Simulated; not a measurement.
# SrPtAs (P6_3/mmc): equation of state

One table from this session's results is given with a row withheld; the runs are named, their logs left out.

Method: DFT r²SCAN, scalar-relativistic, plane waves, PAW.

## The starting structure

It takes space group P6_3/mmc (No. 194, hexagonal). The conventional cell has a = 4.261 Å, b = 4.261 Å, c = 9.045 Å, α = 90.00°, β = 90.00°, γ = 120.00°. Sr (site symmetry -3m) is surrounded by 6 As at 3.34 Å and 6 Pt at 3.34 Å. As (site symmetry -6m2) has 3 Pt at 2.46 Å and 6 Sr at 3.34 Å as nearest neighbours. Around Pt (site symmetry -6m2) lie 3 As at 2.46 Å.

Structure file:

```cif
data_structure
_symmetry_space_group_name_H-M 'P 1'
_symmetry_Int_Tables_number 1
_cell_length_a 4.2611
_cell_length_b 4.2611
_cell_length_c 9.0453
_cell_angle_alpha 90.000
_cell_angle_beta 90.000
_cell_angle_gamma 120.000
_cell_volume 142.23
loop_
_atom_site_label
_atom_site_type_symbol
_atom_site_fract_x
_atom_site_fract_y
_atom_site_fract_z
_atom_site_occupancy
Sr1 Sr 0.00000 0.00000 0.50000 1
Sr2 Sr 0.00000 0.00000 0.00000 1
As1 As 0.33333 0.66667 0.75000 1
As2 As 0.66667 0.33333 0.25000 1
Pt1 Pt 0.33333 0.66667 0.25000 1
Pt2 Pt 0.66667 0.33333 0.75000 1
```

An earlier run at r²SCAN left this cell at 23.705 Å³/atom and 0.01 GPa (10×10×6 mesh).

Volume factors to run: 0.980, 1.020, 0.960, 1.040.

The first run:

Input file input.yaml:

```yaml
crystal:
  lattice:
    - [4.2325048014, 0.0, 0.0]
    - [-2.1162524007, 3.6654566797, 0.0]
    - [0.0, 0.0, 8.9846183811]
  atoms:
    - { symbol: Sr, position: [0.0, 0.0, 0.5] }
    - { symbol: Sr, position: [0.0, 0.0, 0.0] }
    - { symbol: As, position: [0.3333333333, 0.6666666667, 0.75] }
    - { symbol: As, position: [0.6666666667, 0.3333333333, 0.25] }
    - { symbol: Pt, position: [0.3333333333, 0.6666666667, 0.25] }
    - { symbol: Pt, position: [0.6666666667, 0.3333333333, 0.75] }
basis:
  ecutwfc: 500
  ecutrho_ratio: 4
kpoints:
  mp_grid: { grid: [10, 10, 6] }
hamiltonian:
  xc: r2scan
scf:
  occupations: { method: gaussian, width: 0.05 }
output:
  forces: true
  stress: true
  eigenvalues: true
relax:
  f_tol: 0.01
  max_steps: 40
  cell: { stress_tol: 0.1, fix: [volume] }
```

Started as:

```bash
> dft run input.yaml --threads 4 --pin off --max-ram 10240MiB --backend cpu --events-out ev --progress --plain --runs-dir out
```

Steps of the session up to this table: At 0.980 of the relaxed volume; Scaling the volume by 1.020; Scaling the volume by 0.960; Volume × 1.040.

One table of the session follows, with a row left open; its other results are not shown here.

It belongs to the step «The fit». 

| volume (Å³/atom) | energy (meV/atom) | pressure (GPa) |
| --- | --- | --- |
| 22.757 | 9.73 | 3.32 |
| 23.231 | ? | ? |
| 23.705 | 0.00 | 0.01 |
| 24.180 | 2.05 | -1.35 |
| 24.654 | 8.07 | -2.64 |

Estimate the missing values for volume (Å³/atom) = 23.231.

Worked estimate for «energy (meV/atom)». A straight line through the neighbours (22.757, 9.73) and (23.705, 0.00) gives 9.73 + (0.00 − 9.73) × (23.231 − 22.757) / (23.705 − 22.757) = 4.86; a parabola fitted to 3 rows on both sides gives 2.56.

The run gave: energy (meV/atom): 2.40; pressure (GPa): 1.58. In «energy (meV/atom)» the line misses by +2.46 and the parabola by +0.16.

Wall-clock times with 6 atoms in the input, where recorded: r2SCAN fixed-volume relaxation (4 runs), 32 to 35 s each; r2SCAN single point, 65 s. They ran on 4 threads of Arm Neoverse V2. This isn't a like-for-like benchmark. The hosts were shared with other jobs. The program was a development build.
